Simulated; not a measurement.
## Donors, acceptors and traps in ZrO₂ (Fm-3m)

Plane-wave DFT, PBE, scalar-relativistic PAW potentials, cutoff 420 eV, no spin-orbit coupling; collinear spin where a cell may carry moments. Host ZrO₂ (Fm-3m), Kohn–Sham gap 3.32 eV. Supercells of the given numbers of host atoms, atoms relaxed at the host's cell, one site and start each; cells this small leave errors of tenths of an eV. Charged cells carry image-charge and alignment terms; levels count from the valence band top.

| defect | host atoms | levels between neighbouring charges (eV) |
| --- | --- | --- |
| O vacancy (site c) | 24 | (+2/+1) 2.96, (+1/0) 2.74 |
| Ti on a Zr site (a) | 48 | (+1/0) at the valence top, (0/-1) 2.43 |
| V on a Zr site (a) | 48 | (+1/0) 0.69, (0/-1) 1.19 |

Which charge does each defect take with the Fermi level 0.1 eV inside either band edge, and what does it do to the carriers?

A charge q is lowest where E(q) + qE_F is least, so a level marks the Fermi energy at which two charges cost the same; where a level to a lower charge lies under the one before it, the charge between is skipped.
- O vacancy (site c): +2 near the valence top, 0 near the conduction bottom; deep donor (the potential alignment is flagged as doubtful, which leaves tenths of an eV).
- Ti on a Zr site (a): 0 near the valence top, -1 near the conduction bottom; deep acceptor (partly filled band).
- V on a Zr site (a): +1 near the valence top, -1 near the conduction bottom; amphoteric: it gives electrons in p-type and takes them in n-type material (partly filled band).

Where marked, a charge state leaves a partly filled band, of the host or of a defect level that is degenerate or spread by the small cell, so the level is doubtful. Only the charges computed compete, so others of either sign may be missing and a defect may be amphoteric. A level outside the gap means that the carrier costs less in a host band than on the defect. Shallow levels can't be resolved in cells this small, and a functional that widens the gap moves the band edges away from deep levels, so a level near an edge here may be deep in the real crystal.

Cost: about 46 core-minutes for the runs cited, on Arm Neoverse V1 (shared hosts).